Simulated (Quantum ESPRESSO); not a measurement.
# NbRu: equation of state with PBE

The system is NbRu.

```
CELL_PARAMETERS angstrom
3.18400 0.00000 0.00000
0.00000 3.18400 0.00000
0.00000 0.00000 3.18400
ATOMIC_POSITIONS crystal
Ru 0.50000 0.50000 0.50000
Nb 0.00000 0.00000 0.00000
```

- Program: Quantum ESPRESSO 7.5
- Task: equation of state
- Functional: PBE
- Potentials or basis: SSSP 1.3 efficiency PBE
- Cutoff: 816 eV
- Density cutoff: 5987 eV
- k mesh: 8 × 8 × 8
- Occupations: fermi-dirac, width 0.05 eV
- Spin: no spin polarisation
- Mixing beta: 0.5
- Most SCF iterations: 120
- SCF threshold: 4e-10 Ry

```
Equilibrium volume                      : 16.00 Å³/atom
Bulk modulus                            : 231 GPa
Pressure derivative of the bulk modulus : 4.3
```

Energy against volume, from the lowest point:
```
volume (Å³/atom)  energy (meV/atom)
          15.171              32.81
          15.494              11.14
          15.817               0.56
          16.139               0.00
          16.462               8.41
          16.785              24.89
          17.108              48.63
```

All runs of the series together: 3.3 min on 1 thread of Arm Neoverse V1, on a shared host.
